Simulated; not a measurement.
**LaAs: how the settings move a single-point run**

Question: which choices in the input matter for LaAs?

Program: an electronic-structure code. Level of theory: reference: DFT, PBE, norm-conserving pseudopotentials, the program's default files, scalar-relativistic. These are calculated values, not measurements.

### Step 1. The structure to begin with

It takes space group Fm-3m (No. 225, cubic). The conventional cell has a = 6.151 Å, b = 6.151 Å, c = 6.151 Å, α = 90.00°, β = 90.00°, γ = 90.00°. Around La (site symmetry m-3m) lie 6 As at 3.08 Å. As (site symmetry m-3m) has 6 La at 3.08 Å as nearest neighbours.

Structure file:

```
CELL_PARAMETERS angstrom
0.00000 3.07550 3.07550
3.07550 0.00000 3.07550
3.07550 3.07550 0.00000
ATOMIC_POSITIONS crystal
La 0.50000 0.50000 0.50000
As 0.00000 0.00000 0.00000
```

### Step 2. Baseline

input.yaml

```yaml
crystal:
  lattice:
    - [0.0, 3.0755, 3.0755]
    - [3.0755, 0.0, 3.0755]
    - [3.0755, 3.0755, 0.0]
  atoms:
    - { symbol: La, position: [0.5, 0.5, 0.5] }
    - { symbol: As, position: [0.0, 0.0, 0.0] }
kpoints:
  mp_grid: { grid: [9, 9, 9] }
scf:
  occupations: { method: fermi_dirac, width: 0.05 }
hamiltonian:
  xc: pbe
  pseudopotentials: { kind: nc }
output:
  forces: true
  stress: true
  eigenvalues: true
  populations: true
```

On the command line:

```sh
$ dft run input.yaml --threads 1 --pin off --max-ram 2048MiB --backend cpu --events-out ev --progress --plain --runs-dir out
```

### Step 3. Changing settings: mp_grid.shift [0.5, 0.5, 0.5]

input.yaml, as its differences from that of step 2:

```diff
@@ -9,3 +9,3 @@
 kpoints:
-  mp_grid: { grid: [9, 9, 9] }
+  mp_grid: { grid: [9, 9, 9], shift: [0.5, 0.5, 0.5] }
 scf:
```

### Step 4. Changing settings: mixing.algorithm broyden, mixing.beta 0.2, mixing.ndim 16, preconditioner ldos

input.yaml, as its differences from that of step 2:

```diff
@@ -12,2 +12,3 @@
   occupations: { method: fermi_dirac, width: 0.05 }
+  mixing: { algorithm: broyden, beta: 0.2, ndim: 16, preconditioner: ldos }
 hamiltonian:
```

Q: Predict the outcome of this session. Wanted: for each run, ending; energy change; pressure; gap; force.

The runs gave:

| run | ending | energy change | pressure (GPa) | gap (eV) | force (eV/Å) | cycles | time |
| --- | --- | --- | --- | --- | --- | --- | --- |
| reference | converged | 0 | 1.4 | 0.00 | 0.00 | 8 | 9.5 s |
| 1: mp_grid.shift [0.5, 0.5, 0.5] | converged | -0.3 meV/atom | 1.4 | 0.14 | 0.00 | 8 | 19 s |
| 2: mixing.algorithm broyden, mixing.beta 0.2, mixing.ndim 16, preconditioner ldos | converged | 0.0 meV/atom | 1.4 | 0.00 | 0.00 | 11 | 9.6 s |

Residual by cycle in the longest SCF loop of each run; runs are numbered as in the table. The quantity is the density residual dr2, in eV.

```
cycle  reference    run 1   run 2
    1       2.33     2.33    2.33
    2      0.771    0.355       1
    3     0.0507   0.0294  0.0831
    4    0.00549  0.00417  0.0342
    5     2.0e-4   9.8e-5  9.0e-4
    6     9.6e-6   7.3e-6  0.0012
    7     9.7e-8   3.8e-7  8.7e-4
    8     1.4e-8   2.1e-8  1.2e-5
    9          -        -  3.4e-6
   10          -        -  1.2e-7
   11          -        -  7.6e-9
```

What this shows: Of the converged runs whose energies compare with the reference's, «mp_grid.shift [0.5, 0.5, 0.5]» moves the energy most (-0.3 meV/atom) and «mixing.algorithm broyden, mixing.beta 0.2, mixing.ndim 16, preconditioner ldos» least (0.0 meV/atom). The gap spans 0.00 to 0.14 eV over the reference and the converged variants (gaps read on unlike meshes, which can miss the band edges).

Timing: 3 timed runs behind this (inputs of 2 atoms) needed 9.5 to 19 s of wall time each, on one thread of Intel Xeon 6975P-C (Granite Rapids). The hosts were shared, so the times are rough. The program was a development build.
